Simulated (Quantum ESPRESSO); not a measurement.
# CrB2 (P6/mmm) in Quantum ESPRESSO: settings compared

One crystal, CrB2, is run at these levels: PBEsol, LDA; tasks: band structure, single point, equation of state.

Program: Quantum ESPRESSO 7.5. These are calculated values, not measurements. Logs are shortened: lines on timing, memory, paths and dates and some standing lists are left out, and cuts for length are marked.

## Step 1: The crystal as given

It takes space group P6/mmm (No. 191, hexagonal). The conventional cell has a = 2.970 Å, b = 2.970 Å, c = 3.070 Å, α = 90.00°, β = 90.00°, γ = 120.00°. Cr (site symmetry 6/mmm) is surrounded by 12 B at 2.30 Å. Around B (site symmetry -6m2) lie 3 B at 1.71 Å.

## Step 2: Band structure, PBEsol, collinear spin, ferromagnetic start

Contents of pw.in:

```
&CONTROL
  calculation = 'scf'
  prefix = 'pwscf'
  outdir = './tmp'
  pseudo_dir = './pseudo'
  tprnfor = .true.
  tstress = .true.
  disk_io = 'low'
/
&SYSTEM
  ibrav = 0
  celldm(1) = 8
  nat = 3
  ntyp = 2
  ecutwfc = 45
  ecutrho = 360
  nbnd = 19
  occupations = 'smearing'
  smearing = 'fd'
  degauss = 0.00367493
  nspin = 2
  starting_magnetization(1) = 0.2143
  starting_magnetization(2) = 0
/
&ELECTRONS
  conv_thr = 6d-10
  electron_maxstep = 120
  mixing_beta = 0.3
/
ATOMIC_SPECIES
Cr    51.9961 cr_pbesol_v1.5.uspp.F.UPF
B     10.8100 b_pbesol_v1.4.uspp.F.UPF
CELL_PARAMETERS alat
  0.7015608237673   0.0000000000000   0.0000000000000
 -0.3507804118837   0.6075694956730   0.0000000000000
  0.0000000000000   0.0000000000000   0.7251824003251
ATOMIC_POSITIONS crystal
Cr     0.0000000000    0.0000000000    0.0000000000
B      0.6666666667    0.3333333333    0.5000000000
B      0.3333333333    0.6666666667    0.5000000000
K_POINTS automatic
10 10 9 0 0 0
```

Contents of bands.in:

```
&CONTROL
  calculation = 'bands'
  prefix = 'pwscf'
  outdir = './tmp'
  pseudo_dir = './pseudo'
  disk_io = 'low'
  verbosity = 'high'
/
&SYSTEM
  ibrav = 0
  celldm(1) = 8
  nat = 3
  ntyp = 2
  ecutwfc = 45
  ecutrho = 360
  nbnd = 19
  occupations = 'smearing'
  smearing = 'fd'
  degauss = 0.00367493
  nspin = 2
  starting_magnetization(1) = 0.2143
  starting_magnetization(2) = 0
/
&ELECTRONS
  conv_thr = 1d-08
  electron_maxstep = 120
  mixing_beta = 0.3
  diago_full_acc = .true.
  startingwfc = 'random'
/
ATOMIC_SPECIES
Cr    51.9961 cr_pbesol_v1.5.uspp.F.UPF
B     10.8100 b_pbesol_v1.4.uspp.F.UPF
CELL_PARAMETERS alat
  0.7015608237673   0.0000000000000   0.0000000000000
 -0.3507804118837   0.6075694956730   0.0000000000000
  0.0000000000000   0.0000000000000   0.7251824003251
ATOMIC_POSITIONS crystal
Cr     0.0000000000    0.0000000000    0.0000000000
B      0.6666666667    0.3333333333    0.5000000000
B      0.3333333333    0.6666666667    0.5000000000
K_POINTS crystal
60
 0.0000000000  0.0000000000  0.0000000000 1
 0.0714285714  0.0000000000  0.0000000000 1
 0.1428571429  0.0000000000  0.0000000000 1
 0.2142857143  0.0000000000  0.0000000000 1
 0.2857142857  0.0000000000  0.0000000000 1
 0.3571428571  0.0000000000  0.0000000000 1
 0.4285714286  0.0000000000  0.0000000000 1
 0.5000000000  0.0000000000  0.0000000000 1
 0.4444444444  0.1111111111  0.0000000000 1
 0.3888888889  0.2222222222  0.0000000000 1
 0.3333333333  0.3333333333  0.0000000000 1
 0.2916666667  0.2916666667  0.0000000000 1
 0.2500000000  0.2500000000  0.0000000000 1
 0.2083333333  0.2083333333  0.0000000000 1
 0.1666666667  0.1666666667  0.0000000000 1
 0.1250000000  0.1250000000  0.0000000000 1
 0.0833333333  0.0833333333  0.0000000000 1
 0.0416666667  0.0416666667  0.0000000000 1
 0.0000000000  0.0000000000  0.0000000000 1
 0.0000000000  0.0000000000  0.0833333333 1
 0.0000000000  0.0000000000  0.1666666667 1
 0.0000000000  0.0000000000  0.2500000000 1
 0.0000000000  0.0000000000  0.3333333333 1
 0.0000000000  0.0000000000  0.4166666667 1
 0.0000000000  0.0000000000  0.5000000000 1
 0.0714285714  0.0000000000  0.5000000000 1
 0.1428571429  0.0000000000  0.5000000000 1
 0.2142857143  0.0000000000  0.5000000000 1
 0.2857142857  0.0000000000  0.5000000000 1
 0.3571428571  0.0000000000  0.5000000000 1
 0.4285714286  0.0000000000  0.5000000000 1
 0.5000000000  0.0000000000  0.5000000000 1
 0.4583333333  0.0833333333  0.5000000000 1
 0.4166666667  0.1666666667  0.5000000000 1
 0.3750000000  0.2500000000  0.5000000000 1
 0.3333333333  0.3333333333  0.5000000000 1
 0.2962962963  0.2962962963  0.5000000000 1
 0.2592592593  0.2592592593  0.5000000000 1
 0.2222222222  0.2222222222  0.5000000000 1
 0.1851851852  0.1851851852  0.5000000000 1
 0.1481481481  0.1481481481  0.5000000000 1
 0.1111111111  0.1111111111  0.5000000000 1
 0.0740740741  0.0740740741  0.5000000000 1
 0.0370370370  0.0370370370  0.5000000000 1
 0.0000000000  0.0000000000  0.5000000000 1
 0.5000000000  0.0000000000  0.5000000000 1
 0.5000000000  0.0000000000  0.4285714286 1
 0.5000000000  0.0000000000  0.3571428571 1
 0.5000000000  0.0000000000  0.2857142857 1
 0.5000000000  0.0000000000  0.2142857143 1
 0.5000000000  0.0000000000  0.1428571429 1
 0.5000000000  0.0000000000  0.0714285714 1
 0.5000000000  0.0000000000  0.0000000000 1
 0.3333333333  0.3333333333  0.0000000000 1
 0.3333333333  0.3333333333  0.0833333333 1
 0.3333333333  0.3333333333  0.1666666667 1
 0.3333333333  0.3333333333  0.2500000000 1
 0.3333333333  0.3333333333  0.3333333333 1
 0.3333333333  0.3333333333  0.4166666667 1
 0.3333333333  0.3333333333  0.5000000000 1
```

Potentials or basis: GBRV 1.5 PBEsol.

Command:

```console
OMP_NUM_THREADS=1 mpirun -n 2 pw.x -nk 2 -in pw.in > pw.out
OMP_NUM_THREADS=1 mpirun -n 2 pw.x -nk 2 -in bands.in > bands.out
```

pw.out:

```text
This program is part of the open-source Quantum ESPRESSO suite
     for quantum simulation of materials; please cite
[... 6 lines left out ...]
     using ibrav=0 with symmetry is DISCOURAGED, use correct ibrav instead

     K-points division:     npool     =       2
     Subspace diagonalization in iterative solution of the eigenvalue problem:
     a serial algorithm will be used

     G-vector sticks info
     --------------------
     sticks:   dense  smooth     PW     G-vecs:    dense   smooth      PW
     Sum         769     379    121                18215     6391    1153

     Using Slab Decomposition

     bravais-lattice index     =            0
     lattice parameter (alat)  =       8.0000  a.u.
     unit-cell volume          =     158.2627 (a.u.)^3
     number of atoms/cell      =            3
     number of atomic types    =            2
     number of electrons       =        20.00
     number of Kohn-Sham states=           19
     kinetic-energy cutoff     =      45.0000  Ry
     charge density cutoff     =     360.0000  Ry
     scf convergence threshold =      6.0E-10
     mixing beta               =       0.3000
     number of iterations used =            8  plain     mixing
     Exchange-correlation= SLA  PW   PSX  PSC
                           (   1   4  10   8   0   0   0)

     celldm(1)=   8.000000  celldm(2)=   0.000000  celldm(3)=   0.000000
     celldm(4)=   0.000000  celldm(5)=   0.000000  celldm(6)=   0.000000

     crystal axes: (cart. coord. in units of alat)
               a(1) = (   0.701561   0.000000   0.000000 )
               a(2) = (  -0.350780   0.607569   0.000000 )
               a(3) = (   0.000000   0.000000   0.725182 )

     reciprocal axes: (cart. coord. in units 2 pi/alat)
               b(1) = (  1.425393  0.822951 -0.000000 )
               b(2) = (  0.000000  1.645902  0.000000 )
               b(3) = (  0.000000 -0.000000  1.378963 )

     PseudoPot. # 1 for Cr read from file:
     cr_pbesol_v1.5.uspp.F.UPF
     Pseudo is Ultrasoft + core correction, Zval = 14.0
     Generated by new atomic code, or converted to UPF format
     Using radial grid of  857 points,  6 beta functions with:
                l(1) =   0
                l(2) =   0
                l(3) =   1
                l(4) =   1
                l(5) =   2
                l(6) =   2
     Q(r) pseudized with  8 coefficients,  rinner =    0.950   0.950   0.950
                                                       0.950   0.950

     PseudoPot. # 2 for B  read from file:
     b_pbesol_v1.4.uspp.F.UPF
     Pseudo is Ultrasoft + core correction, Zval =  3.0
     Generated by new atomic code, or converted to UPF format
     Using radial grid of  781 points,  4 beta functions with:
                l(1) =   0
                l(2) =   0
                l(3) =   1
                l(4) =   1
     Q(r) pseudized with  8 coefficients,  rinner =    1.100   1.100   1.100

     atomic species   valence    mass     pseudopotential
     Cr               14.00    51.99610     Cr( 1.00)
     B                 3.00    10.81000     B ( 1.00)

     Starting magnetic structure
     atomic species   magnetization
     Cr              0.214
     B               0.000

     24 Sym. Ops., with inversion, found

   Cartesian axes

     site n.     atom                  positions (alat units)
         1        Cr     tau(   1) = (   0.0000000   0.0000000   0.0000000  )
         2        B      tau(   2) = (   0.3507804   0.2025232   0.3625912  )
         3        B      tau(   3) = (  -0.0000000   0.4050463   0.3625912  )

     number of k points=    70  Fermi-Dirac smearing, width (Ry)=  0.0037
                       cart. coord. in units 2pi/alat
        k(    1) = (   0.0000000   0.0000000   0.0000000), wk =   0.0011111
        k(    2) = (   0.0000000   0.0000000   0.1532182), wk =   0.0022222
        k(    3) = (   0.0000000   0.0000000   0.3064363), wk =   0.0022222
        k(    4) = (   0.0000000   0.0000000   0.4596545), wk =   0.0022222
        k(    5) = (   0.0000000   0.0000000   0.6128726), wk =   0.0022222
        k(    6) = (   0.0000000   0.1645902   0.0000000), wk =   0.0066667
[... 62 lines left out ...]
        k(   69) = (   0.4276179   0.7406560   0.4596545), wk =   0.0133333
        k(   70) = (   0.4276179   0.7406560   0.6128726), wk =   0.0133333

     Dense  grid:    18215 G-vectors     FFT dimensions: (  36,  36,  36)

     Smooth grid:     6391 G-vectors     FFT dimensions: (  24,  24,  25)

     Check: negative core charge=   -0.000007
     Generating pointlists ...
     new r_m :   0.2242 (alat units)  1.7940 (a.u.) for type    1
     new r_m :   0.1671 (alat units)  1.3367 (a.u.) for type    2

     Initial potential from superposition of free atoms

     starting charge      18.9994, renormalised to      20.0000

     negative rho (up, down):  6.090E-04 3.903E-04
     Starting wfcs are   18 randomized atomic wfcs +    1 random wfcs

     Self-consistent Calculation

     iteration #  1     ecut=    45.00 Ry     beta= 0.30
     Davidson diagonalization with overlap
     ethr =  1.00E-02,  avg # of iterations =  5.1

     negative rho (up, down):  6.846E-04 6.214E-04

     total energy              =    -187.07940260 Ry
     estimated scf accuracy    <       3.91805010 Ry

     total magnetization       =     0.80 Bohr mag/cell
     absolute magnetization    =     0.89 Bohr mag/cell

     iteration #  2     ecut=    45.00 Ry     beta= 0.30
     Davidson diagonalization with overlap
     ethr =  1.00E-02,  avg # of iterations =  2.2

     negative rho (up, down):  4.581E-04 6.209E-04

     total energy              =    -187.87557410 Ry
     estimated scf accuracy    <       1.86483489 Ry

     total magnetization       =     1.79 Bohr mag/cell
     absolute magnetization    =     2.15 Bohr mag/cell

     iteration #  3     ecut=    45.00 Ry     beta= 0.30
     Davidson diagonalization with overlap
     ethr =  9.32E-03,  avg # of iterations =  1.0

     negative rho (up, down):  2.551E-04 7.808E-04

     total energy              =    -188.17073780 Ry
     estimated scf accuracy    <       0.04648148 Ry

     total magnetization       =     1.72 Bohr mag/cell
     absolute magnetization    =     1.86 Bohr mag/cell

     iteration #  4     ecut=    45.00 Ry     beta= 0.30
     Davidson diagonalization with overlap
     ethr =  2.32E-04,  avg # of iterations =  2.6

     negative rho (up, down):  0.000E+00 1.501E-03

     total energy              =    -188.18201068 Ry
     estimated scf accuracy    <       0.00963498 Ry

     total magnetization       =     1.71 Bohr mag/cell
     absolute magnetization    =     1.90 Bohr mag/cell

     iteration #  5     ecut=    45.00 Ry     beta= 0.30
     Davidson diagonalization with overlap
     ethr =  4.82E-05,  avg # of iterations =  1.7

     negative rho (up, down):  0.000E+00 1.529E-03

     total energy              =    -188.18325040 Ry
     estimated scf accuracy    <       0.00181500 Ry

     total magnetization       =     1.58 Bohr mag/cell
     absolute magnetization    =     1.76 Bohr mag/cell

     iteration #  6     ecut=    45.00 Ry     beta= 0.30
     Davidson diagonalization with overlap
     ethr =  9.07E-06,  avg # of iterations =  2.4

     negative rho (up, down):  0.000E+00 1.293E-03

     total energy              =    -188.18353025 Ry
     estimated scf accuracy    <       0.00147268 Ry

     total magnetization       =     1.54 Bohr mag/cell
     absolute magnetization    =     1.72 Bohr mag/cell
[... 55 lines left out ...]
     total energy              =    -188.18442300 Ry
     estimated scf accuracy    <       0.00000105 Ry

     total magnetization       =     1.24 Bohr mag/cell
     absolute magnetization    =     1.33 Bohr mag/cell

     iteration # 12     ecut=    45.00 Ry     beta= 0.30
     Davidson diagonalization with overlap
     ethr =  5.26E-09,  avg # of iterations =  1.9

     negative rho (up, down):  1.308E-04 8.186E-04

     total energy              =    -188.18442277 Ry
     estimated scf accuracy    <       0.00000027 Ry

     total magnetization       =     1.23 Bohr mag/cell
     absolute magnetization    =     1.33 Bohr mag/cell

     iteration # 13     ecut=    45.00 Ry     beta= 0.30
     Davidson diagonalization with overlap
     ethr =  1.37E-09,  avg # of iterations =  2.2

     negative rho (up, down):  1.305E-04 8.188E-04

     total energy              =    -188.18442388 Ry
     estimated scf accuracy    <       0.00000001 Ry

     total magnetization       =     1.23 Bohr mag/cell
     absolute magnetization    =     1.32 Bohr mag/cell

     iteration # 14     ecut=    45.00 Ry     beta= 0.30
     Davidson diagonalization with overlap
     ethr =  5.77E-11,  avg # of iterations =  2.1

     negative rho (up, down):  1.302E-04 8.189E-04

     total energy              =    -188.18442388 Ry
     estimated scf accuracy    <          6.3E-09 Ry

     total magnetization       =     1.23 Bohr mag/cell
     absolute magnetization    =     1.32 Bohr mag/cell

     iteration # 15     ecut=    45.00 Ry     beta= 0.30
     Davidson diagonalization with overlap
     ethr =  3.17E-11,  avg # of iterations =  1.5

     negative rho (up, down):  1.303E-04 8.189E-04

     Magnetic moment per site  (integrated on atomic sphere of radius R)
     atom   1 (R=0.224)  charge= 11.8146  magn=  1.1644
     atom   2 (R=0.167)  charge=  1.3260  magn= -0.0137
     atom   3 (R=0.167)  charge=  1.3260  magn= -0.0137

     End of self-consistent calculation

     Number of k-points >= 100: set verbosity='high' to print the bands.

     the Fermi energy is    16.4157 ev

!    total energy              =    -188.18442389 Ry
     estimated scf accuracy    <          3.6E-10 Ry
     smearing contrib. (-TS)   =      -0.00120688 Ry
     internal energy E=F+TS    =    -188.18321701 Ry

     The total energy is F=E-TS. E is the sum of the following terms:
     one-electron contribution =     -69.36708776 Ry
     hartree contribution      =      45.86513136 Ry
     xc contribution           =     -28.31527663 Ry
     ewald contribution        =    -136.36598398 Ry

     total magnetization       =     1.23 Bohr mag/cell
     absolute magnetization    =     1.32 Bohr mag/cell

     convergence has been achieved in  15 iterations

     negative rho (up, down):  1.303E-04 8.189E-04

     Forces acting on atoms (cartesian axes, Ry/au):

     atom    1 type  1   force =     0.00000000   -0.00000000    0.00000000
     atom    2 type  2   force =     0.00000000   -0.00000000    0.00000000
     atom    3 type  2   force =    -0.00000000    0.00000000    0.00000000

     Total force =     0.000000     Total SCF correction =     0.000000

     Computing stress (Cartesian axis) and pressure

     negative rho (up, down):  1.303E-04 8.189E-04
          total   stress  (Ry/bohr**3)                   (kbar)     P=     -107.14
  -0.00061405  -0.00000000   0.00000000          -90.33       -0.00        0.00
  -0.00000000  -0.00061405   0.00000000           -0.00      -90.33        0.00
   0.00000000   0.00000000  -0.00095679            0.00        0.00     -140.75

=------------------------------------------------------------------------------=
   JOB DONE.
=------------------------------------------------------------------------------=
```

Run time: 31 s. Hardware: 2 MPI ranks of Arm Neoverse V2, shared host; peak memory 0.2 GiB.

What came out:

* Free energy: -2560.3795 eV
* Pressure: -10.7 GPa
* Band gap on the k mesh: none (metal or under the smearing width)
* Net moment: 1.23 μB per cell
* Absolute moment: 1.32 μB per cell
* Site moments: Cr +1.16; B -0.01 μB
* Valence electrons inside the program's atomic spheres: Cr 11.81; B 1.33

Levels at the corners of the path, in eV from the Fermi level:
Spin up:
```
point  band 7  band 8  band 9  band 10  band 11  band 12  band 13  band 14  band 15  band 16
    Γ   -3.86   -3.71   -2.80    -0.52    -0.52     2.09     2.09     5.20     5.20     7.26
    M   -4.13   -4.07   -3.80    -0.90    -0.05     0.46     3.38     5.66     7.23     7.35
    K   -8.55   -2.99   -2.99    -0.66    -0.66    -0.52     5.57     5.57     9.20     9.20
    Γ   -3.86   -3.71   -2.80    -0.52    -0.52     2.09     2.09     5.20     5.20     7.26
    A   -2.09   -2.09   -1.71    -1.71    -0.92    -0.92    -0.60     6.58     9.30     9.30
    L   -5.63   -5.09   -4.50    -0.19     0.08     2.16     2.51     3.26     5.32    10.23
    H   -6.81   -4.50   -4.50    -0.23     1.93     1.93     1.97     1.97     5.21    11.76
    A   -2.09   -2.09   -1.71    -1.71    -0.92    -0.92    -0.60     6.58     9.30     9.30
    L   -5.63   -5.09   -4.50    -0.19     0.08     2.16     2.51     3.26     5.32    10.23
    M   -4.13   -4.07   -3.80    -0.90    -0.05     0.46     3.38     5.66     7.23     7.35
    K   -8.55   -2.99   -2.99    -0.66    -0.66    -0.52     5.57     5.57     9.20     9.20
    H   -6.81   -4.50   -4.50    -0.23     1.93     1.93     1.97     1.97     5.21    11.76
```
Spin down:
```tsv
point	band 5	band 6	band 7	band 8	band 9	band 10	band 11	band 12	band 13	band 14
Γ	-14.67	-3.42	-3.42	-2.77	-2.57	0.44	0.44	2.76	2.76	5.28
M	-10.35	-10.28	-4.06	-3.68	-2.89	0.03	1.14	1.87	3.38	6.21
K	-9.27	-9.27	-8.33	-2.43	-2.43	0.31	0.31	0.94	5.98	5.98
Γ	-14.67	-3.42	-3.42	-2.77	-2.57	0.44	0.44	2.76	2.76	5.28
A	-12.53	-8.88	-1.35	-1.35	-0.96	-0.96	-0.67	-0.67	1.01	6.53
L	-10.26	-8.42	-5.39	-4.61	-4.41	1.30	1.54	3.05	3.24	4.09
H	-9.10	-9.10	-6.73	-4.18	-4.18	1.52	2.83	2.83	2.88	2.88
A	-12.53	-8.88	-1.35	-1.35	-0.96	-0.96	-0.67	-0.67	1.01	6.53
L	-10.26	-8.42	-5.39	-4.61	-4.41	1.30	1.54	3.05	3.24	4.09
M	-10.35	-10.28	-4.06	-3.68	-2.89	0.03	1.14	1.87	3.38	6.21
K	-9.27	-9.27	-8.33	-2.43	-2.43	0.31	0.31	0.94	5.98	5.98
H	-9.10	-9.10	-6.73	-4.18	-4.18	1.52	2.83	2.83	2.88	2.88
```

Caveat: a cell with one magnetic atom can't hold antiferromagnetic order, which such compounds often take.

(Continued in part 2 of 2.)
